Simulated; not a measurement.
All numbers below come from an electronic-structure code, DFT PBE, scalar-relativistic, plane waves, PAW. All cells share a 420 eV cutoff and Γ-centred k meshes spaced at most about 0.3 Å⁻¹ (2π included). No spin polarisation.

Each guess is relaxed in cell and atoms at zero pressure, on a coarse mesh first where it starts far from rest and then on a converged one. The steps can't lower the symmetry of the start, but it can rise. Energies are static (0 K, no zero-point motion).

This guess for Si3N4 isn't its lowest structure:

```
CELL_PARAMETERS angstrom
4.04152 0.00000 0.00000
0.00000 4.04152 0.00000
0.00000 0.00000 4.04152
ATOMIC_POSITIONS crystal
Si 0.00000 0.00000 0.50000
Si 0.50000 0.00000 0.00000
Si 0.00000 0.50000 0.00000
N 0.24569 0.24569 0.75431
N 0.75431 0.75431 0.75431
N 0.24569 0.75431 0.24569
N 0.75431 0.24569 0.24569
```

**Question.** What does it relax into?

**Answer.** P-43m at 9.4 Å³/atom → P-43m at 10.1 Å³/atom. Conventional cell: a = 4.131 Å. Si is surrounded by 4 N at 1.77 Å; N has 3 Si at 1.77 Å.

```
Si N
1.0
     4.13078    0.00000    0.00000
     0.00000    4.13078    0.00000
     0.00000    0.00000    4.13078
Si N
3 4
Direct
  0.00000 0.00000 0.50000
  0.50000 0.00000 0.00000
  0.00000 0.50000 0.00000
  0.23952 0.23952 0.76048
  0.76048 0.76048 0.76048
  0.23952 0.76048 0.23952
  0.76048 0.23952 0.23952
```

**Question.** Compare it with the lowest Si3N4 structure at this level.

**Answer.** It lies 243 meV/atom above the lowest of the 11 forms computed, a structure that the Crystallography Open Database (COD) lists. Space group P6_3/m (No. 176), hexagonal, a = 7.663 Å, c = 2.927 Å. Si is surrounded by 4 N at 1.74–1.75 Å; N on a site of symmetry m has 3 Si at 1.75 Å; N on a site of symmetry -6 has 3 Si at 1.74 Å. That form has 10.6 Å³/atom and a gap of 4.27 eV on its mesh; the guess's end has 2.73 eV. Counting N atoms around Si (those within 1.25 times the shortest such distance or 1.15 times the sum of covalent radii, 1.27 where that leaves under three), the guess's end and the lowest form both have Si 4.

Kohn–Sham gaps at this level usually fall short of measured ones. Some types were kept out of the candidates beforehand, so the set may lack a known form.

The guess expands but keeps its framework, a defect zinc blende in which one cation site in four is empty. Its energy penalty can't be put down to a change in coordination number, because both forms join four-coordinate Si to three-coordinate N. What differs is the geometry at N. In the hexagonal form, the known β phase, N is planar or nearly so, whereas in the cubic one it is pyramidal, with its lone pair directed into the vacant site. Four such lone pairs face each other there, and their repulsion, together with the less favourable angles at N, probably accounts for both the higher energy and the slightly longer bonds. The smaller gap fits this picture, since N 2p lone-pair states form the top of the valence band in silicon nitride and crowding them should push it upwards.

The cubic form is also the denser of the two, so compression would at first narrow its enthalpy deficit against β. That doesn't make it a high-pressure phase, as it would also have to compete with the known spinel form, which gains density through octahedral Si.
